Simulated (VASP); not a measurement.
Write the native input for VASP 6.6.1 that does the following.

```
Task                   : optical spectrum
Functional             : vdW-DF2
Potentials or basis    : VASP PAW PBE potentials, release 64 (Ag, Se, Ga_h)
Cutoff                 : 900 eV
k mesh                 : 6 × 6 × 6
Occupations            : tetrahedron
Spin                   : no spin polarisation
Further INCAR settings : ALGO = Normal; EDIFF = 1e-06; NBANDS = 60
```

The structure of GaAgSe2 lies in POSCAR:

```
GaAgSe2
1.0
   -3.0354762318      3.0354762318      5.5131068959
    3.0354762318     -3.0354762318      5.5131068959
    3.0354762318      3.0354762318     -5.5131068959
Ag Se Ga
2 4 2
Cartesian
    0.0000000000      3.0354762318      2.7565534480
    0.0000000000      0.0000000000      0.0000000000
    1.5177381159     -1.2852206365      4.1348301719
    1.2852206365      1.5177381159      6.8913836199
    1.5177381159      4.3206968683     -1.3782767240
    1.7502555953      1.5177381159      1.3782767240
    3.0354762318      0.0000000000      2.7565534480
    0.0000000000      0.0000000000      5.5131068959
```

The cell isn't the ideal one: volume scaled by 1.04.

These files were run (other wordings do the same):

INCAR

```
AGGAC = 0.0 ; ALGO = Normal
CSHIFT = 0.05 ; EDIFF = 1E-6
ENCUT = 900 ; GGA = ML
ISIF = 2 ; ISMEAR = -5
LASPH = True ; LCHARG = False
LOPTICS = True ; LREAL = False
LUSE_VDW = True ; LWAVE = False
NBANDS = 60 ; NEDOS = 2000
NELM = 80 ; PREC = Accurate
SIGMA = 0.05 ; ZAB_VDW = -1.8867
```

KPOINTS

```
k-points
0
Gamma
  6 6 6
```

Potentials or basis: VASP PAW PBE potentials, release 64 (Ag, Se, Ga_h).

Launch:

```sh
$ cat potpaw_PBE.64/Ag/POTCAR potpaw_PBE.64/Se/POTCAR potpaw_PBE.64/Ga_h/POTCAR > POTCAR
$ mpirun -np 1 vasp_std > vasp.out
```

It gave:

```yaml
Pressure: 5.9 GPa
Largest_force: 0.490 eV/Å
Band_gap_on_the_k_mesh: 0.23 eV, direct
```

Caveat: spectra need much finer meshes, so this one isn't converged; independent-particle spectra lack excitons; the PAW data sets were made with another functional, which shifts forces and pressure a little.

Wall time 14 min on 1 thread of Intel(R) Xeon(R) 6975P-C (Granite Rapids), with other jobs on the host, peak memory 2.7 GiB.
